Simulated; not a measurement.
A run of the program is set up as follows.

Contents of input.yaml:

```yaml
crystal:
  lattice: { a: 3.158, b: 3.158, c: 18.49, alpha: 90.0, beta: 90.0, gamma: 120.0 }
  space_group: 160
  setting: { hermann_mauguin: R3m }
  reduce_to_primitive: true
  atoms:
    - { symbol: W, position: [0.0, 0.0, 0.0] }
    - { symbol: S, position: [0.3333333333, 0.6666666667, 0.0856666667] }
    - { symbol: S, position: [0.0, 0.0, 0.2497] }
kpoints:
  mp_grid: { grid: [10, 10, 10] }
scf:
  occupations: { method: fixed }
hamiltonian:
  xc: r2scan
  dispersion: d4
  pseudopotentials: { kind: all_electron, lapw: { basis_error: 0.001 } }
output:
  forces: true
  stress: true
  eigenvalues: true
```

Potentials or basis: all-electron LAPW, scalar-relativistic.

Run with:

```console
$ dft run input.yaml --threads 2 --pin off --max-ram 6144MiB --backend cpu --events-out ev --progress --plain --runs-dir out
```

Task: What does it give for the pressure?

Result: 1.3 GPa.

Task: Estimate the band gap on the k mesh.

Result: 1.18 eV, indirect (least direct gap 2.37 eV).

Task: Predict the largest force.

Result: 0.621 eV/Å.

Forces on the atoms (eV/Å):
```
W    0.000  0.000  0.621
S    0.000  0.000 -0.355
S    0.000  0.000 -0.266
```

Caveat: spin-orbit coupling is left out, which moves the levels of the heavy elements. r2SCAN opens gaps a little over a GGA but as a rule still falls short of measured ones.

Time and hardware: the r2SCAN+D4 single point behind this (3 atoms in its input) took 66 s of wall time on 2 threads of Arm Neoverse V2, with a peak memory of 0.72 GiB. The host was shared, so the time is rough. The program was a development build.
